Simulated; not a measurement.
A run of the program is set up as follows.

File input.yaml:

```yaml
crystal:
  lattice:
    - [3.6913825498, 0.0, 0.0]
    - [-1.8456912749, 3.1968310632, 0.0]
    - [0.0, 0.0, 6.04107701]
  atoms:
    - { symbol: Zr, position: [0.0, 0.0, 0.0] }
    - { symbol: S, position: [0.3333333333, 0.6666666667, 0.23790997] }
    - { symbol: S, position: [0.6666666667, 0.3333333333, 0.76209003] }
kpoints:
  mp_grid: { grid: [8, 8, 5] }
  band_path:
    path:
      - [0.0, 0.0, 0.0]
      - [0.5, 0.0, 0.0]
      - [0.3333333333, 0.3333333333, 0.0]
      - [0.0, 0.0, 0.0]
      - [0.0, 0.0, 0.5]
      - [0.5, 0.0, 0.5]
      - [0.3333333333, 0.3333333333, 0.5]
      - [0.0, 0.0, 0.5]
    npoints: 8
scf:
  occupations: { method: fermi_dirac, width: 0.05 }
hamiltonian:
  xc: r2scan
  pseudopotentials: { kind: all_electron, lapw: { basis_error: 0.002 } }
output:
  forces: true
  stress: true
  eigenvalues: true
```

Potentials or basis: all-electron LAPW, scalar-relativistic.

Run with:

```console
$ dft run input.yaml --threads 2 --pin off --max-ram 8192MiB --backend cpu --events-out ev --progress --plain --runs-dir out
```

Problem. Estimate the band gap on the k mesh.

Solution. 1.36 eV, indirect (least direct gap 1.95 eV).

Problem. Estimate the pressure.

Solution. 0.0 GPa.

Problem. Estimate the largest force.

Solution. 0.018 eV/Å.

Problem. What does it give for the band gap along the path?

Solution. 1.34 eV, indirect (least direct gap 1.95 eV).

Levels at the corners of the path, in eV from the valence-band top:
```
point  band 25  band 26  band 27  band 28  band 29  band 30  band 31  band 32
    Γ    -2.89    -0.11    -0.11    -0.05     1.90     1.90     2.80     5.34
    M    -2.55    -2.38    -1.70    -1.23     1.50     3.61     3.90     6.02
    K    -3.35    -2.02    -2.02    -1.47     2.55     3.54     3.54     5.34
    Γ    -2.89    -0.11    -0.11    -0.05     1.90     1.90     2.80     5.34
    A    -2.86    -1.61    -0.21    -0.21     1.88     1.88     3.16     5.63
    L    -2.67    -2.25    -1.03    -0.82     1.34     3.60     3.90     5.63
    H    -3.10    -1.91    -1.80    -1.80     2.65     3.30     3.30     5.83
    A    -2.86    -1.61    -0.21    -0.21     1.88     1.88     3.16     5.63
```

**The experiment to reproduce.**

“Stress-Tuned Optical Transitions in Layered 1T-MX2 (M= Hf, Zr, Sn; X= S, Se) Crystals”, 2022, arxiv:2210.12074 quotes, for a bulk crystal of ZrS2: band gap 1.68 eV (indirect).

A measured gap of ZrS2 is 1.68 eV (indirect; quoted in “Stress-Tuned Optical Transitions in Layered 1T-MX2 (M= Hf, Zr, Sn; X= S, Se) Crystals”, 2022, arxiv:2210.12074); the calculated 1.34 eV misses it by -0.34 eV. Spin-orbit coupling on Zr is left out. The value is that of r2SCAN, without temperature or zero-point motion. The cell is a database's relaxed one, not the measured one, which moves gaps too.

Cost: a run of the r2SCAN band structure behind this (3 atoms in its input) needed 14 s of wall time on 2 threads of Arm Neoverse V2, with a peak memory of 0.41 GiB. The host was shared, so the time is rough. The program was a development build.
